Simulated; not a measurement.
# Ti: the effect of functional

Ti:

```
Ti
1.0
     0.00000    2.06981    2.06981
     2.06981    0.00000    2.06981
     2.06981    2.06981    0.00000
Ti
1
Direct
  0.00000 0.00000 0.00000
```

This isn't the form of Ti at room conditions, which is hcp.

The cell isn't the ideal one: volume scaled by 1.06.

Alike in all runs:

| Property | Result |
| --- | --- |
| Program | unnamed code |
| Task | single point |
| Potentials or basis | all-electron LAPW, scalar-relativistic |
| Basis error allowed | 0.001 eV/atom |
| k mesh | 11 × 11 × 11 |
| Occupations | fermi-dirac, width 0.05 eV |
| Spin | no spin polarisation |

```csv
functional,cutoff,pressure (GPa)
LDA,216 eV (chosen from the basis error),-10.6
PBEsol,215 eV (chosen from the basis error),?
r2SCAN,216 eV (chosen from the basis error),-2.3
```

What does the run with functional PBEsol give?

Pressure -6.4 GPa.

Wall times: PBEsol single point, 2.2 s; LDA single point, 2.7 s; r2SCAN single point, 3.4 s. They ran on one thread of AMD EPYC 7R13 (Zen 3). This isn't a like-for-like benchmark. The hosts were shared with other jobs. The program was a development build.
